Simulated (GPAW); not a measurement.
LiPt:

```
Pt Li
1.0
     2.72800    0.00000    0.00000
    -1.36400    2.36252    0.00000
     0.00000    0.00000    4.22600
Pt Li
1 1
Direct
  0.66667 0.33333 0.00000
  0.00000 0.00000 0.50000
```

| Item | Value |
| --- | --- |
| Program | GPAW 26.7.0 |
| Task | single point |
| Functional | PBE |
| Potentials or basis | GPAW PAW data sets (gpaw-data 1.2.1) |
| Cutoff | 800 eV |
| Basis | pw |
| k mesh | 11 × 11 × 6 |
| Occupations | fermi-dirac, width 0.05 eV |
| Spin | no spin polarisation |

On this cell: pressure 4.8 GPa; largest force under 0.003 eV/Å; band gap on the k mesh none (metal or under the smearing width).

The same run follows on a disturbed copy (atoms moved at random, drawn with an rms of 0.05 Å):

```
Pt Li
1.0
     2.72800    0.00000    0.00000
    -1.36400    2.36252    0.00000
     0.00000    0.00000    4.22600
Pt Li
1 1
Direct
  0.67430 0.32913 0.01023
  0.99739 0.98897 0.48703
```

Problem. What changes?

Solution. The energy (extrapolated to zero smearing) moves by +11.6 meV/atom; pressure 5.3 GPa; largest force 0.470 eV/Å; band gap on the k mesh none (metal or under the smearing width).

Forces in eV/Å, atoms in the order of the input:
```
Pt  -0.017 -0.016 -0.470
Li   0.017  0.016  0.470
```

Stress tensor (GPa, compression positive):
```
 6.57 -0.12  0.06
-0.12  6.78  0.06
 0.06  0.06  2.52
```

Of two timed runs behind this (PBE single point; inputs of 2 atoms), the shorter took 12 s of wall time and the longer 56 s, on one thread of AMD EPYC 9R45 (Zen 5). The hosts were shared with other jobs, which can slow a run.
